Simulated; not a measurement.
Crystal: TiTeSe.

```
Te Se Ti
1.0
     3.68513    0.00000    0.00000
    -1.84256    3.19141    0.00000
     0.00000    0.00000    6.63475
Te Se Ti
1 1 1
Direct
  0.66667 0.33333 0.25167
  0.33333 0.66667 0.76962
  0.00000 0.00000 0.97872
```

The cell comes from a database or a generator and needn't be the stable form of this composition.

Base run:

```yaml
Program: an electronic-structure code
Functional: PBEsol
Potentials_or_basis: built-in PAW
Cutoff: 420 eV
Density_cutoff: 1680 eV
k_mesh: 8 × 8 × 4
Occupations: fermi-dirac, width 0.05 eV
Spin: no spin polarisation
```

Its results: band gap on the k mesh none (metal or under the smearing width); pressure -2.7 GPa; largest force 0.103 eV/Å.

The run is repeated on the same cell with these changes: hubbard terms from none to Ti d U = 4 eV; hubbard projectors from none to ortho-atomic (the default). What comes out?

Band gap on the k mesh none (metal or under the smearing width); pressure 0.5 GPa; largest force 0.294 eV/Å.

Caveats: this functional lacks dispersion, which binds the layers, so the pressure and a relaxed spacing across them are unreliable; the PAW data sets come from PBE, with cores solved anew for the run's functional, which leaves a small shift of forces and pressure; the density of states is complete only up to the lowest level of the last band computed (some runs); U without spin polarisation on a metal has little footing (some runs).

Not every run made on this cell is shown here.

Time and hardware: of two timed runs behind this (inputs of 3 atoms), the shorter took 8.3 s of wall time and the longer 20 s, on 2 threads of Arm Neoverse V1 or Arm Neoverse V2. Of these: PBEsol+U band structure, 20 s. Launch command: `dft run input.yaml --threads 2 --pin off --max-ram 5632MiB --backend cpu --events-out ev --progress --plain --runs-dir out`. The hosts were shared, and the program was a development build.
